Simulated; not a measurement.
input.yaml

```yaml
crystal:
  lattice:
    - [0.0, 2.5673885266, 2.5673885266]
    - [2.5673885266, 0.0, 2.5673885266]
    - [2.5673885266, 2.5673885266, 0.0]
  atoms:
    - { symbol: Th, position: [0.0, 0.0, 0.0] }
hamiltonian:
  xc: rpbe
  pseudopotentials:
    kind: paw_fr
    paw:
      Th: "pseudopotentials/Th.paw"
basis:
  ecutwfc: 420
  fft_grid_basis: typed
kpoints:
  mp_grid: { grid: [11, 11, 11], shift: [0, 0, 0] }
magnetization:
  noncollinear: true
  spin_orbit: true
scf:
  occupations: { method: fermi_dirac, width: 0.1 }
```

Output

```
Engine: dft, x86_64-unknown-linux-gnu
Pseudopotentials: kind: paw_fr
Pseudopotential: Th, paw_fr, valence charge 12, recommended cutoff 420 eV (normal) 
Functional definition: RPBE
  parameter kappa = 0.804
  parameter beta = 0.06672455060314922
  exchange = rpbe_x(kappa = kappa, mu = beta*pi^2/3)
  correlation = pbe_c(beta = beta)
non-collinear run that drives no moment, with spin-orbit: no starting moment large enough to seed its density (crystal.atoms[].spin), no starting occupations that ask for one, no magnetisation constraint and no magnetic field, so the semilocal B_xc is pinned to zero
Crystal: 1 atoms, lattice volume = 33.846 Å³
Basis set: ecut = 420 eV, 645 PW (Γ)
Bands: 20, of which v1, the nominal top of the filled ones, is band 12 counted from 1 (11 counted from 0)
Symmetry: 48 space group operations + 48 with time reversal
Magnetic group: BNS 225.117 (UNI 1619), of the structure as read, at distance tolerance 3.2e-5 Å
k-points: 56 of 1331
Projection manifold: j_resolved (fully-relativistic pseudo-atomic orbitals)
Non-local potential: Th, projectors of the file, l = 0: 3, l = 1: 4, l = 2: 4, l = 3: 6
PAW form: soft (Blöchl's): semilocal exchange-correlation on the pseudo side does not see the compensation charge
PAW frozen core: Th, regenerated for the run's functional, and the local potential with it (the file was generated under x = pbe(κ = 0.804, μ = 0.2195149727645171), c = pbe(β = 0.06672455060314922))
PAW one-centre angular grid: Th, 590 points (default); XC on 64 Gauss nodes
Initial density: superposition of atomic densities (chi_scale 0.1, normalization cell)
Initial wavefunctions: pseudopotential atomic-orbital guess
Functional: x = rpbe, c = pbe(β = 0.06672455060314922)
SCF iter   1: F=—  HF=-13325.169706 eV  |F-HF|=—  |Δ(HF+E_count)|=         —  Δρ=2.83e-2  dr2=4.25e-1  dr2_m=0.00e0 (ungated)  ethr=3.10e-3  |M|=0.00e0 ∫|m|=0.00e0 μB  |m|>n=0.0e0 m-floor=0.0e0 τ_xc=0.0e0  β_m=0.30  ⟨swp⟩=4.2  Hψ=3079  notcnv=0
SCF iter   2: F=—  HF=-13325.094383 eV  |F-HF|=—  |Δ(HF+E_count)|=   7.53e-2  Δρ=2.12e-2  dr2=2.43e-1  dr2_m=0.00e0 (ungated)  ethr=3.10e-3  |M|=0.00e0 ∫|m|=0.00e0 μB  |m|>n=0.0e0 m-floor=0.0e0 τ_xc=0.0e0  β_m=0.65  ⟨swp⟩=2.3  Hψ=993  notcnv=0
SCF iter   3: F=—  HF=-13324.993138 eV  |F-HF|=—  |Δ(HF+E_count)|=   1.01e-1  Δρ=2.98e-3  dr2=2.63e-3  dr2_m=0.00e0 (ungated)  ethr=2.02e-3  |M|=0.00e0 ∫|m|=0.00e0 μB  |m|>n=0.0e0 m-floor=0.0e0 τ_xc=0.0e0  β_m=0.81  ⟨swp⟩=3.4  Hψ=1315  notcnv=0
SCF iter   4: F=—  HF=-13324.993806 eV  |F-HF|=—  |Δ(HF+E_count)|=   6.68e-4  Δρ=7.67e-4  dr2=3.32e-4  dr2_m=0.00e0 (ungated)  ethr=2.20e-5  |M|=0.00e0 ∫|m|=0.00e0 μB  |m|>n=0.0e0 m-floor=0.0e0 τ_xc=0.0e0  β_m=0.80  ⟨swp⟩=2.0  Hψ=1132  notcnv=0
SCF iter   5: F=—  HF=-13324.993675 eV  |F-HF|=—  |Δ(HF+E_count)|=   1.31e-4  Δρ=6.55e-5  dr2=2.03e-6  dr2_m=0.00e0 (ungated)  ethr=2.77e-6  |M|=0.00e0 ∫|m|=0.00e0 μB  |m|>n=0.0e0 m-floor=0.0e0 τ_xc=0.0e0  β_m=0.86  ⟨swp⟩=2.6  Hψ=926  notcnv=0
SCF iter   6: F=—  HF=-13324.993675 eV  |F-HF|=—  |Δ(HF+E_count)|=   4.65e-7  Δρ=1.16e-5  dr2=7.32e-8  dr2_m=0.00e0 (ungated)  ethr=8.33e-10  |M|=0.00e0 ∫|m|=0.00e0 μB  |m|>n=0.0e0 m-floor=0.0e0 τ_xc=0.0e0  β_m=0.85  ⟨swp⟩=3.0  Hψ=1457  notcnv=0
SCF iter   7: F=-13324.993675 eV  HF=-13324.993675 eV  |F-HF|=2.62e-10  |Δ(HF+E_count)|=   2.33e-8  Δρ=8.82e-7  dr2=3.92e-10  dr2_m=0.00e0 (ungated)  ethr=6.10e-10  |M|=0.00e0 ∫|m|=0.00e0 μB  |m|>n=0.0e0 m-floor=0.0e0 τ_xc=0.0e0  ⟨swp⟩=1.0  Hψ=1718  notcnv=0
SCF 1 converged in 7 iterations: F = -13324.993675 eV  dr2 = 3.92e-10
SCF converged after 7 iterations
Magnetization: |M| = 0.0000 μB,  M = (+0.0000, +0.0000, +0.0000) μB
Absolute magnetization: 0.0000 μB (∫|m|)
  site 0: m = (+0.0000, +0.0000, +0.0000) μB, |m| = 0.0000 μB  (R = 1.50 Å)
Free energy (F): -13324.993675 eV
Harris-Foulkes:  -13324.993675 eV  (|F-HF|=2.62e-10)
Internal energy: -13324.947453 eV  (E = F + TS)
E sigma→0 (E₀):  -13324.970564 eV
Entropy (-TS):   -0.046222 eV (-46.222 meV/atom)
Fermi energy:    14.924594 eV
--- Per-component energies (eV) ---
  E_band       = -13.216002
  E_kinetic    = 226.217111
  E_local      = -339.888144  (includes V_loc(G=0)·N_el)
  E_nonlocal   = 155.176598
  E_hartree    = 83.958462
  E_xc         = -389.582528
  E_vxc        = -176.509109  (∫ρ·V_xc dr)
  E_paw        = -12135.054408  (= ΣΔE_a)
  E_vpaw       = -46.129719  (= ΣTr[D̂ρ^β])
  E_aug_tail   = -0.000000  (compensation charges beyond the density's cutoff)
  E_ewald      = -925.739894
  E_core_change = -0.034649  (= ΣΔE_core)
  E_smearing   = -0.046222  (= −TS)
  E_closure    = 0.000000  (closes the sum)
  Σ components = -13324.993675   (vs F -13324.993675, Δ=0.00e0)
```

Run time: the run behind this took 1.6 s of wall time on 4 threads (processor not recorded). The program was a development build.
